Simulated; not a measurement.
The system is TiCo3.

```xyz
4
Lattice="3.5710 0.0000 0.0000 0.0000 3.5710 0.0000 0.0000 0.0000 3.5710" Properties=species:S:1:pos:R:3 pbc="T T T"
Co    1.7855    1.7855    0.0000
Co    1.7855    0.0000    1.7855
Co    0.0000    1.7855    1.7855
Ti    0.0000    0.0000    0.0000
```

- Program: an electronic-structure code
- Task: relaxation of cell and atoms
- Functional: PBE
- Potentials or basis: built-in PAW
- Cutoff: 420 eV (not typed: the program's choice for these potentials)
- k mesh: 6 × 6 × 6
- Occupations: fermi-dirac, width 0.05 eV
- Spin: collinear spin, antiferromagnetic start
- Starting moments: [2.0, -2.0, 2.0, -1.0] μB

At the start: volume 11.38 Å³/atom.

Task: How do energy, volume and symmetry change on relaxing?

Result: It ends after 7 steps and the volume is 11.71 Å³/atom (+2.9 %); space group Pm-3m (No. 221, to 0.05 Å); moment 2.71 μB per cell.

Step by step:
```tsv
step	energy change (eV)	largest force (eV/Å)	volume (Å³)
1	0.0000	0.0000	45.54
2	-0.0195	0.0000	46.35
3	-0.0224	0.0000	46.83
4	-0.0223	0.0000	46.84
5	-0.0237	0.0000	46.84
6	-0.0236	0.0000	46.85
7	-0.0236	0.0000	46.85
```

Final structure:
```
Co Ti
1.0
     3.60507    0.00000    0.00000
     0.00000    3.60507    0.00000
     0.00000    0.00000    3.60507
Co Ti
3 1
Direct
  0.50000 0.50000 0.00000
  0.50000 0.00000 0.50000
  0.00000 0.50000 0.50000
  0.00000 0.00000 0.00000
```

Caveat: the plane-wave basis is chosen anew once the cell has moved, so the energies of steps on either side of that aren't comparable; the starting moments weren't kept.

Cost: the PBE cell relaxation behind this (4 atoms in its input) took 60 s on 2 threads of Intel Xeon Platinum 8175M (Skylake/Cascade Lake), with a peak memory of 0.52 GiB. Command: `dft run input.yaml --threads 2 --pin off --max-ram 5632MiB --backend cpu --events-out ev --progress --plain --runs-dir out`. The host was shared, and the program was a development build.
